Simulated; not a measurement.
# Pd (Im-3m): band structure with RPBE+D3(BJ)

Aim: the band structure of Pd with RPBE+D3(BJ).

Everything below comes from runs of the program. Logs are shortened: lines on timing, memory, paths and dates and some standing lists are left out, and cuts for length are marked.

### 1 Starting point

It takes space group Im-3m (No. 229, cubic). Conventional cell: a = 3.145 Å, b = 3.145 Å, c = 3.145 Å, α = 90.00°, β = 90.00°, γ = 90.00°. Pd (site symmetry m-3m) is surrounded by 8 Pd at 2.72 Å.

This isn't the form of Pd at room conditions, which is fcc.

### 2 Band structure, RPBE+D3(BJ), spin-orbit coupling, no magnetisation

input.yaml

```yaml
crystal:
  lattice:
    - [-1.572281, 1.572281, 1.572281]
    - [1.572281, -1.572281, 1.572281]
    - [1.572281, 1.572281, -1.572281]
  atoms:
    - { symbol: Pd, position: [0.0, 0.0, 0.0] }
kpoints:
  mp_grid: { grid: [9, 9, 9] }
  band_path:
    path:
      - [0.0, 0.0, 0.0]
      - [0.5, -0.5, 0.5]
      - [0.0, 0.0, 0.5]
      - [0.0, 0.0, 0.0]
      - [0.25, 0.25, 0.25]
      - [0.5, -0.5, 0.5]
    npoints: 6
scf:
  occupations: { method: methfessel_paxton, width: 0.1 }
hamiltonian:
  xc: rpbe
  dispersion: d3bj
  pseudopotentials: { kind: all_electron, lapw: { basis_error: 0.001 } }
magnetization:
  noncollinear: true
  spin_orbit: true
output:
  forces: true
  stress: true
  eigenvalues: true
```

Potentials or basis: all-electron LAPW, relativistic spinors.

The run is started by

```bash
> dft run input.yaml --threads 1 --pin off --max-ram 3072MiB --backend cpu --events-out ev --progress --plain --runs-dir out
```

Standard output:

```text
Warning: RAYON_NUM_THREADS=1 ignored (pool sized by the plan → 1); use --threads N
LAPW: plane waves up to 8.466 Å⁻¹, error target 1.0e-3 eV per atom; Dirac's equation on spinors; Pd in spheres of 1.362 Å, 28 of its electrons in bands (how accurate: hamiltonian.pseudopotentials.lapw.basis_error, Limitations)
Engine: dft, x86_64-unknown-linux-gnu
Pseudopotentials: kind: all_electron
Pseudopotential: Pd, LAPW, valence charge 28, lapw/all_electron/dirac/gaussian/Pd, Dirac's equation, gaussian nucleus
Functional definition: RPBE
  parameter kappa = 0.804
  parameter beta = 0.06672455060314922
  exchange = rpbe_x(kappa = kappa, mu = beta*pi^2/3)
  correlation = pbe_c(beta = beta)
non-collinear run that drives no moment, with spin-orbit: no starting moment large enough to seed its density (crystal.atoms[].spin), no starting occupations that ask for one, no magnetisation constraint and no magnetic field, so the semilocal B_xc is pinned to zero
Crystal: 1 atoms, lattice volume = 15.547 Å³
Basis set: ecut = 273.0517884292492 eV, 141 PW (Γ), exchange–correlation at level 2
Bands: 36, of which v1, the nominal top of the filled ones, is band 28 counted from 1 (27 counted from 0)
Symmetry: 48 space group operations + 48 with time reversal
Magnetic group: BNS 229.141 (UNI 1643), of the structure as read, at distance tolerance 2.5e-5 Å
k-points: 35 of 729
Non-local potential: Pd, projectors of the file, none
Initial density: superposition of atomic densities (chi_scale 0.1, normalization cell)
Initial wavefunctions: plane waves of lowest kinetic energy (no species holds an atomic orbital)
Functional: x = rpbe, c = pbe(β = 0.06672455060314922)
iter 1 solved again at ethr=1.06e-3 eV; its pass at ethr=1.00e-1 eV (dr2=2.97e-1 eV) is discarded
SCF iter   1: F=—  HF=-137347.154275 eV  |F-HF|=—  |Δ(HF+E_count)|=         —  Δρ=5.46e-2  dr2=2.97e-1  dr2_m=0.00e0 (ungated)  ethr=1.06e-3  |M|=0.00e0 ∫|m|=0.00e0 μB  β_m=0.30  ⟨swp⟩=2.3  Hψ=7990  notcnv=0
preconditioner: auto → Kerker (q_TF=auto, 3.009 Å⁻¹)  [metal: Δε(μ)=0.061 eV  Ē_g=13.082 eV  σ=0.100 eV  W_gap=0.49  n_scr=12 (ndim 8)  ℏωp=29.8 eV  f_vac=0.000  D(μ)=1.12/eV (n_scr^D=12)]
spin=Noncollinear: Kerker preconditioning applied to the charge; magnetization (m_x, m_y, m_z) channels mix plain (no charge-response kernel on spin).
SCF iter   2: F=—  HF=-137346.379352 eV  |F-HF|=—  |Δ(HF+E_count)|=   7.75e-1  S|Δr|=    0.00e0  Δρ=2.44e-2  dr2=6.83e-2  dr2_m=0.00e0 (ungated)  ethr=1.06e-3  |M|=0.00e0 ∫|m|=0.00e0 μB  β_m=0.34  ⟨swp⟩=2.1  Hψ=3452  notcnv=0
preconditioner: auto → none  [insulator: Δε(μ)=0.170 eV  Ē_g=13.548 eV  σ=0.100 eV  W_gap=0.99  n_scr=12 (ndim 8)  ℏωp=29.8 eV  f_vac=0.000  D(μ)=0.07/eV (n_scr^D=0)  ε∞_Penn≈5.8]
SCF iter   3: F=—  HF=-137346.339094 eV  |F-HF|=—  |Δ(HF+E_count)|=         —  Δρ=1.29e-2  dr2=2.04e-2  dr2_m=0.00e0 (ungated)  ethr=2.44e-4  |M|=0.00e0 ∫|m|=0.00e0 μB  β_m=0.58  ⟨swp⟩=2.0  Hψ=3550  notcnv=0
the basis was enlarged: its passes take 2.8 MiB over the memory plan, 1 of 1 planned eigensolver slots
iter 4 solved again at ethr=1.60e-7 eV; its pass at ethr=7.29e-5 eV (dr2=4.47e-5 eV) is discarded
SCF iter   4: F=—  HF=-137346.331889 eV  |F-HF|=—  |Δ(HF+E_count)|=   7.20e-3  S|Δr|=    0.00e0  Δρ=5.49e-4  dr2=4.46e-5  dr2_m=0.00e0 (ungated)  ethr=1.60e-7  |M|=0.00e0 ∫|m|=0.00e0 μB  β_m=0.67  ⟨swp⟩=2.9  Hψ=6386  notcnv=0
SCF iter   5: F=—  HF=-137346.331806 eV  |F-HF|=—  |Δ(HF+E_count)|=   8.30e-5  S|Δr|=    0.00e0  Δρ=2.39e-4  dr2=6.59e-6  dr2_m=0.00e0 (ungated)  ethr=1.59e-7  |M|=0.00e0 ∫|m|=0.00e0 μB  β_m=0.81  ⟨swp⟩=3.0  Hψ=3702  notcnv=0
SCF iter   6: F=-137346.331811 eV  HF=-137346.331811 eV  |F-HF|=1.85e-8  |Δ(HF+E_count)|=   5.41e-6  S|Δr|=    0.00e0  Δρ=1.01e-5  dr2=6.69e-9  dr2_m=0.00e0 (ungated)  ethr=2.35e-8  |M|=0.00e0 ∫|m|=0.00e0 μB  ⟨swp⟩=2.1  Hψ=3544  notcnv=0
SCF 1 converged in 6 iterations: F = -137346.331811 eV  dr2 = 6.69e-9
NSCF: frozen V_eff on 31 k-points
SCF converged after 6 iterations
Stability not checked: this state was not tested for a lower state beside it, because cold or Methfessel-Paxton smearing, or corrected tetrahedra, fill the levels in a way that the test cannot read (fill_not_monotonic; see scf.lower_state_search)
Magnetization: |M| = 0.0000 μB,  M = (+0.0000, +0.0000, +0.0000) μB
Absolute magnetization: 0.0000 μB (∫|m|)
  site 0: m = (+0.0000, +0.0000, +0.0000) μB, |m| = 0.0000 μB  (R = 1.36 Å)
Free energy (F): -137346.331811 eV
Harris-Foulkes:  -137346.331811 eV  (|F-HF|=1.85e-8)
Internal energy: -137346.333719 eV  (E = F + TS)
E sigma→0 (E₀):  -137346.332288 eV
Entropy (-TS):   0.001908 eV (1.908 meV/atom)
Fermi energy:    20.155155 eV
--- Per-component energies (eV) ---
  E_band       = -3165.717980
  E_kinetic    = 143451.467082
  E_xc         = -3932.002379
  E_electrostatic = -276862.525130  (all electrons and nuclei)
  E_disp       = -3.273292  (pairwise vdW)
  E_smearing   = 0.001908  (= −TS)
  E_closure    = 0.000000  (closes the sum)
  E_atoms      = -137339.970119  (free atoms, spherical and without spin; not in F)
  Σ components = -137346.331811   (vs F -137346.331811, Δ=0.00e0)
  Basis errors (estimates in eV, not in F): energy 2.8e-4 per atom: plane waves 2.4e-4 (1.2e-4 summed), levels above the bands 0.0e0, relativity 1.6e-7, radial functions 3.7e-5, core shells 7.9e-8; eigenvalues (radial functions only) 4.9e-6; not estimated: angular momenta, meshes, grids; target (lapw.basis_error) 1.0e-3; muffin-tin radii Pd 1.362 Å
--- Forces (eV/Å), atoms counted from 1 ---
  atom   1  Pd    -0.00000000     0.00000000     0.00000000
  max |Σ_I F_I| component: 1.29e-26 eV/Å
--- Stress (GPa, compression-positive) ---
      -36.404532       0.000000      -0.000000
        0.000000     -36.404532       0.000000
       -0.000000       0.000000     -36.404532
  P = ⅓ Tr σ = -36.4045 GPa (-364.045 kbar)
--- Band table (eV; the first three rows and the last of 35) ---
  k-point 0: bands = ["-307.1736", "-307.1736", "-307.1736", "-307.1736", "-301.6440", "-301.6440", "-301.6281", "-301.6281", "-301.6281", "-301.6281", "-63.7684", "-63.7684", "-32.4236", "-32.4236", "-27.9272", "-27.9272", "-27.9272", "-27.9272", "13.4554", "13.4554", "17.3052", "17.3052", "17.3052", "17.3052", "17.6105", "17.6105", "19.2856", "19.2856", "19.2856", "19.2856", "39.2399", "39.2399", "39.2404", "39.2404", "39.2404", "39.2404"]
  k-point 1: bands = ["-307.1736", "-307.1736", "-307.1736", "-307.1736", "-301.6440", "-301.6440", "-301.6281", "-301.6281", "-301.6281", "-301.6281", "-63.7629", "-63.7629", "-32.4387", "-32.4387", "-27.9609", "-27.9609", "-27.9341", "-27.9341", "13.8982", "13.8982", "17.2200", "17.2200", "17.3842", "17.3842", "17.7848", "17.7848", "19.1354", "19.1354", "19.3006", "19.3006", "38.7864", "38.7864", "39.2105", "39.2105", "39.7478", "39.7478"]
  k-point 2: bands = ["-307.1736", "-307.1736", "-307.1736", "-307.1736", "-301.6440", "-301.6440", "-301.6281", "-301.6281", "-301.6281", "-301.6281", "-63.7490", "-63.7490", "-32.4772", "-32.4772", "-28.0451", "-28.0451", "-27.9514", "-27.9514", "14.9488", "14.9488", "16.9115", "16.9115", "17.5176", "17.5176", "18.5725", "18.5725", "18.9805", "18.9805", "19.3625", "19.3625", "36.1625", "36.1625", "38.1173", "38.1173", "41.0525", "41.0525"]
  k-point 34: bands = ["-307.1736", "-307.1736", "-307.1736", "-307.1736", "-301.6440", "-301.6440", "-301.6281", "-301.6281", "-301.6281", "-301.6281", "-63.6871", "-63.6871", "-32.6307", "-32.6307", "-28.2047", "-28.2047", "-28.2002", "-28.2002", "15.4130", "15.4130", "15.4504", "15.4504", "19.9819", "19.9819", "20.0711", "20.0711", "20.3877", "20.3877", "28.0256", "28.0256", "29.5748", "29.5748", "30.0178", "30.0178", "36.9931", "36.9931"]
```

Run time: 59 s. Hardware: 1 thread of Intel Xeon at 2.70GHz, shared host; peak memory 0.45 GiB.

What came out:

| Property | Result |
| --- | --- |
| Free energy | -137346.3318 eV |
| Pressure | -36.4 GPa |
| Band gap along the path | none (metal or under the smearing width) |

Levels at the corners of the path, in eV from the Fermi level:
```
point  band 26  band 27  band 28  band 29  band 30  band 31
    Γ    -2.54    -0.87    -0.87    -0.87    -0.87    19.08
    H     0.08     0.42     0.42     8.59     8.59     9.34
    N    -0.66     0.56     0.56     1.51     1.51     7.57
    Γ    -2.54    -0.87    -0.87    -0.87    -0.87    19.08
    P    -0.63    -0.63    -0.63     8.59     8.59     9.04
    H     0.08     0.42     0.42     8.59     8.59     9.34
```

Caveat: the k mesh is thin for a metal, which can move the energy by tens of meV per atom; the pressure on the cell as given is tens of GPa; pairwise dispersion overbinds metals, which lowers pressure and volume.
